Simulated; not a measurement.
# MgF2: properties at the relaxed cell, part 3 of 3

Aim: for MgF2, see whether it has a gap, which orbitals make up the states near it and how charge is shared and repeat the electronic structure at other levels of theory.

DFT PBE, scalar-relativistic, plane waves, PAW. Steps at another level of theory say so in their titles or inputs.

**6. Level of theory: PBEsol**

Contents of input.yaml:

```yaml
crystal:
  lattice:
    - [4.6959330885, 0.0, 0.0]
    - [0.0, 4.7004645429, 0.0]
    - [0.0, 0.0, 3.0929023471]
  atoms:
    - { symbol: Mg, position: [0.5, 0.5, 0.5] }
    - { symbol: Mg, position: [0.0, 0.0, 0.0] }
    - { symbol: F, position: [0.8034413151, 0.1962854824, 0.5] }
    - { symbol: F, position: [0.1965586849, 0.8037145176, 0.5] }
    - { symbol: F, position: [0.3034413151, 0.3037145176, 0.0] }
    - { symbol: F, position: [0.6965586849, 0.6962854824, 0.0] }
basis:
  ecutwfc: 420
kpoints:
  mp_grid: { grid: [6, 6, 8] }
  band_path:
    path:
      - [[0.0, 0.0, 0.0], [0.5, 0.0, 0.0], [0.5, 0.5, 0.0], [0.0, 0.5, 0.0], [0.0, 0.0, 0.0], [0.0, 0.0, 0.5], [0.5, 0.0, 0.5], [0.5, 0.5, 0.5], [0.0, 0.5, 0.5], [0.0, 0.0, 0.5]]
      - [[0.5, 0.0, 0.0], [0.5, 0.0, 0.5]]
      - [[0.0, 0.5, 0.0], [0.0, 0.5, 0.5]]
      - [[0.5, 0.5, 0.0], [0.5, 0.5, 0.5]]
    npoints: 14
hamiltonian:
  xc: pbesol
scf:
  occupations: { method: gaussian, width: 0.02 }
output:
  forces: true
  stress: true
  eigenvalues: true
  populations: true
  dos: { projected: true, de: 0.02, nscf_kmesh: { grid: [9, 9, 12] } }
  bader: true
```

Output:

```text
Warning: RAYON_NUM_THREADS=1 ignored (pool sized by the plan → 1); use --threads N
Engine: dft, aarch64-unknown-linux-gnu
Pseudopotentials: kind: paw
Pseudopotential: Mg, paw, valence charge 10, recommended cutoff 420 eV (normal), Mg.paw
Pseudopotential: F, paw, valence charge 7, recommended cutoff 420 eV (normal), F.paw
Functional definition: PBEsol
  exchange = pbesol_x
  correlation = pbesol_c
Crystal: 6 atoms, lattice volume = 68.270 Å³
Basis set: ecut = 420 eV, 1315 PW (Γ), exchange–correlation on 64×64×48 points (8 copies of the dense FFT grid, shifted against one another)
Bands: 30, of which v1, the nominal top of the filled ones, is band 24 counted from 1 (23 counted from 0)
Symmetry: 8 space group operations
Space group: Pnnm (ITA 58), of the structure as read, at distance tolerance 4.1e-5 Å
k-points: 80 of 288
Non-local potential: Mg, projectors of the file, l = 0: 3, l = 1: 2, l = 2: 1
Non-local potential: F, projectors of the file, l = 0: 2, l = 1: 2, l = 2: 1
PAW form: soft (Blöchl's): semilocal exchange-correlation on the pseudo side does not see the compensation charge
PAW frozen core: Mg, regenerated for the run's functional, and the local potential with it (the file was generated under x = pbe(κ = 0.804, μ = 0.2195149727645171), c = pbe(β = 0.06672455060314922))
PAW frozen core: F, regenerated for the run's functional, and the local potential with it (the file was generated under x = pbe(κ = 0.804, μ = 0.2195149727645171), c = pbe(β = 0.06672455060314922))
PAW one-centre angular grid: Mg, 110 points (default); XC on 64 Gauss nodes
PAW one-centre angular grid: F, 110 points (default); XC on 64 Gauss nodes
Initial density: superposition of atomic densities (neutral atoms: chi_scale 0, normalization atom), corrected by the library's trained network
Initial wavefunctions: pseudopotential atomic-orbital guess
Functional: x = pbesol(κ = 0.804, μ = 0.12345679012345678), c = pbesol(β = 0.046)
SCF iter   1: F=—  HF=-7035.893891 eV  |F-HF|=—  |Δ(HF+E_count)|=         —  Δρ=1.42e-2  dr2=8.25e-2  ethr=1.77e-3  ⟨swp⟩=6.0  Hψ=11005  notcnv=0
preconditioner: auto → Resta (q_TF=auto, 2.573 Å⁻¹)  ε∞=2.8  [insulator: Δε(μ)=6.503 eV  Ē_g=18.981 eV  σ=0.020 eV  W_gap=1.00  n_scr=18 (ndim 8)  ℏωp=25.4 eV  f_vac=0.103  D(μ)=0.00/eV (n_scr^D=0)  ε∞_Penn≈2.8]
SCF iter   2: F=—  HF=-7035.867683 eV  |F-HF|=—  |Δ(HF+E_count)|=   2.62e-2  Δρ=2.04e-3  dr2=8.50e-4  ethr=1.72e-4  ⟨swp⟩=2.1  Hψ=4462  notcnv=0  defer=149
SCF iter   3: F=—  HF=-7035.867548 eV  |F-HF|=—  |Δ(HF+E_count)|=   1.35e-4  Δρ=7.60e-4  dr2=2.45e-4  ethr=1.77e-6  ⟨swp⟩=2.4  Hψ=4138  notcnv=0  defer=149
SCF iter   4: F=—  HF=-7035.867613 eV  |F-HF|=—  |Δ(HF+E_count)|=   6.42e-5  Δρ=2.22e-4  dr2=2.11e-5  ethr=5.10e-7  ⟨swp⟩=2.0  Hψ=4155  notcnv=0  defer=149
SCF iter   5: F=—  HF=-7035.867633 eV  |F-HF|=—  |Δ(HF+E_count)|=   2.01e-5  Δρ=2.58e-5  dr2=4.72e-7  ethr=4.40e-8  ⟨swp⟩=3.0  Hψ=4379  notcnv=0  defer=149
SCF iter   6: F=-7035.867633 eV  HF=-7035.867633 eV  |F-HF|=7.02e-9  |Δ(HF+E_count)|=   3.75e-7  Δρ=2.86e-6  dr2=8.87e-9  ethr=2.08e-10  ⟨swp⟩=8.2  Hψ=10148  notcnv=0
SCF 1 converged in 6 iterations: F = -7035.867633 eV  dr2 = 8.87e-9
NSCF: frozen V_eff on 172 k-points
NSCF: frozen V_eff on 175 k-points
SCF converged after 6 iterations
Free energy (F): -7035.867633 eV
Harris-Foulkes:  -7035.867633 eV  (|F-HF|=7.02e-9)
Internal energy: -7035.867633 eV  (E = F + TS)
E sigma→0 (E₀):  -7035.867633 eV
Fermi energy:    5.253555 eV
--- Per-component energies (eV) ---
  E_band       = -838.825120
  E_kinetic    = 982.071701
  E_local      = -5382.962756  (includes V_loc(G=0)·N_el)
  E_nonlocal   = 486.452041
  E_hartree    = 1938.015516
  E_xc         = -374.043329
  E_vxc        = -482.896858  (∫ρ·V_xc dr)
  E_paw        = -1337.869281  (= ΣΔE_a)
  E_vpaw       = -317.524947  (= ΣTr[D̂ρ^β])
  E_aug_tail   = 0.008308  (compensation charges beyond the density's cutoff)
  E_ewald      = -3347.827329
  E_core_change = 0.287495  (= ΣΔE_core)
  E_smearing   = -0.000000  (= −TS)
  E_closure    = 0.000000  (closes the sum)
  Σ components = -7035.867633   (vs F -7035.867633, Δ=0.00e0)
--- Forces (eV/Å), atoms counted from 1 ---
  atom   1  Mg     0.00000000     0.00000000     0.00000000
  atom   2  Mg     0.00000000     0.00000000     0.00000000
  atom   3  F      0.02684519    -0.02648886    -0.00000000
  atom   4  F     -0.02684519     0.02648886     0.00000000
  atom   5  F      0.02684519     0.02648886     0.00000000
  atom   6  F     -0.02684519    -0.02648886    -0.00000000
  max |Σ_I F_I| component: 6.94e-18 eV/Å
--- Stress (GPa, compression-positive) ---
       -3.169055       0.000000       0.000000
        0.000000      -3.211882      -0.000000
        0.000000      -0.000000      -3.367233
  P = ⅓ Tr σ = -3.2494 GPa (-32.494 kbar)
--- Band table (eV; the first three rows and the last of 80) ---
  k-point 0: bands = ["-68.6857", "-68.6850", "-35.6531", "-35.6530", "-35.6299", "-35.6298", "-35.6252", "-35.6222", "-18.5561", "-17.7931", "-17.7917", "-17.7371", "-2.0281", "-0.4331", "-0.0892", "-0.0881", "0.0980", "0.1124", "0.7475", "0.7496", "1.2026", "1.6060", "1.6088", "1.9226", "8.5845", "13.7078", "13.7092", "15.2082", "15.8752", "17.0644"]
  k-point 1: bands = ["-68.6854", "-68.6848", "-35.6516", "-35.6515", "-35.6307", "-35.6298", "-35.6297", "-35.6280", "-18.5026", "-17.7847", "-17.7833", "-17.7428", "-1.9332", "-0.3329", "-0.0469", "-0.0418", "-0.0406", "0.0585", "0.6127", "0.6148", "0.9176", "1.5576", "1.5602", "1.8522", "9.0433", "14.0503", "14.0515", "15.3952", "15.9096", "16.9936"]
  k-point 2: bands = ["-68.6847", "-68.6842", "-35.6479", "-35.6478", "-35.6440", "-35.6420", "-35.6295", "-35.6295", "-18.3584", "-17.7709", "-17.7640", "-17.7629", "-1.6726", "-0.3521", "-0.1348", "-0.0485", "0.0341", "0.0359", "0.3200", "0.3676", "0.3698", "1.4203", "1.4225", "1.6403", "10.1945", "14.9137", "14.9142", "15.4774", "16.0394", "16.8644"]
  k-point 79: bands = ["-68.6835", "-68.6835", "-35.6622", "-35.6622", "-35.6422", "-35.6422", "-35.6298", "-35.6298", "-17.9365", "-17.9365", "-17.7725", "-17.7725", "-1.7089", "-1.7089", "-0.9671", "-0.9671", "0.4942", "0.4942", "0.5703", "0.5703", "1.3499", "1.3499", "1.4539", "1.4539", "14.6103", "14.6103", "14.8239", "14.8239", "16.0101", "16.0101"]
--- Löwdin populations: 6 sites ---
  site symbol       q [e]
     0     Mg      8.3511
     1     Mg      8.3511
     2      F      7.7712
     3      F      7.7712
     4      F      7.7712
     5      F      7.7712
  spilling = 0.004433 (of n_electrons = 48.000000)
--- Bader charges: 6 sites ---
  site symbol  charge [e]  shift [e]
     0     Mg      1.7750     0.0052
     1     Mg      1.7750     0.0052
     2      F     -0.8875     0.0026
     3      F     -0.8875     0.0026
     4      F     -0.8875     0.0026
     5      F     -0.8875     0.0026
  estimated error of the sums over rays = 1.2e-4 e
```

It took 52 s on 1 thread of an Arm CPU, shared host; peak memory 0.45 GiB.

Site by site:

```tsv
atom	Löwdin electrons	Bader charge (e)	Bader volume (Å³)
Mg1	8.35	+1.77	4.7
Mg2	8.35	+1.77	4.7
F3	7.77	-0.89	14.7
F4	7.77	-0.89	14.7
F5	7.77	-0.89	14.7
F6	7.77	-0.89	14.7
```

The Löwdin counts miss 0.21 of the 48 electrons, which the atomic orbitals do not span, so they are no charges.

bands.tsv at the labelled points (eV, zero at the valence-band top; the bands nearest the gap):

```
point  band 21  band 22  band 23  band 24  band 25  band 26
    Γ    -0.72    -0.32    -0.31     0.00     6.66    11.79
    X    -0.95    -0.95    -0.37    -0.37     9.03     9.03
    S    -0.91    -0.91    -0.73    -0.73    10.63    10.63
    Y    -0.95    -0.95    -0.36    -0.36     9.02     9.02
    Γ    -0.72    -0.32    -0.31     0.00     6.66    11.79
    Z    -1.08    -1.08    -0.81    -0.81    11.33    11.33
    U    -0.70    -0.70    -0.63    -0.63    12.24    12.24
    R    -0.57    -0.57    -0.47    -0.47    12.69    12.69
    T    -0.70    -0.70    -0.63    -0.63    12.24    12.24
    Z    -1.08    -1.08    -0.81    -0.81    11.33    11.33
    X    -0.95    -0.95    -0.37    -0.37     9.03     9.03
    U    -0.70    -0.70    -0.63    -0.63    12.24    12.24
    Y    -0.95    -0.95    -0.36    -0.36     9.02     9.02
    T    -0.70    -0.70    -0.63    -0.63    12.24    12.24
    S    -0.91    -0.91    -0.73    -0.73    10.63    10.63
    R    -0.57    -0.57    -0.47    -0.47    12.69    12.69
```

Highest filled and lowest empty level along the path:

```
distance (1/Å)  highest filled (eV)  lowest empty (eV)
          0.00                 0.00               6.66
          0.19                -0.05               6.92
          0.38                -0.18               7.59
          0.57                -0.32               8.52
          0.76                -0.38               9.07
          0.96                -0.46               9.38
          1.15                -0.61               9.97
          1.34                -0.73              10.63
          1.53                -0.61               9.97
          1.72                -0.46               9.38
          1.91                -0.38               9.06
          2.10                -0.32               8.51
          2.29                -0.18               7.59
          2.48                -0.05               6.92
          2.67                 0.00               6.66
          2.96                -0.09               7.25
          3.26                -0.37               8.68
          3.55                -0.77              10.43
          3.79                -0.81              11.35
          3.98                -0.75              11.54
          4.17                -0.66              11.90
          4.36                -0.63              12.24
          4.55                -0.59              12.29
          4.74                -0.53              12.44
          4.93                -0.48              12.64
          5.12                -0.48              12.64
          5.31                -0.53              12.44
          5.51                -0.60              12.29
          5.70                -0.63              12.24
          5.89                -0.67              11.90
          6.08                -0.75              11.54
          6.27                -0.81              11.35
          6.44                -0.37               9.05
          6.73                -0.41               9.65
          7.02                -0.51              10.78
          7.31                -0.62              12.08
          7.53                -0.37               9.13
          7.82                -0.43               9.89
          8.11                -0.54              11.10
          8.40                -0.63              12.24
          8.61                -0.71              10.83
          8.90                -0.60              11.56
          9.19                -0.49              12.39
```

Counts of states by energy window (eV from the valence-band top), total and by projection:

```
from  to  total  Mg 3s  F 2p
  -3  -2   5.23   0.12  5.03
  -2  -1   9.18   0.05  9.03
  -1   0   6.82   0.01  6.78
   0   1   0.00   0.00  0.00
   1   2   0.00   0.00  0.00
   2   3   0.00   0.00  0.00
   3   4   0.00   0.00  0.00
   4   5   0.00   0.00  0.00
   5   6   0.00   0.00  0.00
   6   7   0.02   0.01  0.00
   7   8   0.20   0.15  0.01
   8   9   0.42   0.31  0.04
   9  10   0.62   0.44  0.06
  10  11   0.96   0.62  0.08
```

A further 27 or so states lie below the table's range.

**7. Comparison of the levels of theory**

```tsv
level	gap (eV)	pressure (GPa)	CPU time	against the first
PBE	6.83	0.0	53 s	× 1
r2SCAN	7.74	-4.6	82 s	× 1.6
PBEsol	6.66	-3.2	52 s	× 0.99
```

All at the geometry relaxed with the first.

**8. Outcome**

The summary covers parts 1 to 3.

| quantity | value |
| --- | --- |
| gap | 6.83 eV, direct on the path |
| Bader charges | Mg +1.78, F -0.89 e |
| gap (r2SCAN) | 7.74 eV, direct on the path |
| Bader charges (r2SCAN) | Mg +1.80, F -0.90 e |
| gap over the zone (r2SCAN) | 7.74 eV, direct |
| valence top, conduction bottom (fractional k) (r2SCAN) | (0.000, 0.000, 0.000), (0.000, 0.000, 0.000) |
| hole masses (r2SCAN) | 2.94 to 3.54 m0 along the directions sampled |
| electron masses (r2SCAN) | 0.51 to 0.54 m0 along the directions sampled |
| gap (PBEsol) | 6.66 eV, direct on the path |
| Bader charges (PBEsol) | Mg +1.77, F -0.89 e |

What this shows: It has a gap of 6.83 eV, with the valence top at Γ and the conduction bottom at Γ on the path. Of the projected weight, the top eV of the valence band is F 2p (100 %), and the lowest eV of the conduction band Mg 3s (76 %). By Bader's charges (1.8 e at most) the bonding is largely ionic. The gap runs from 6.66 eV with PBEsol to 7.74 eV with r2SCAN. At this fixed cell r2SCAN gives -4.6 GPa, so it would relax to a smaller volume.
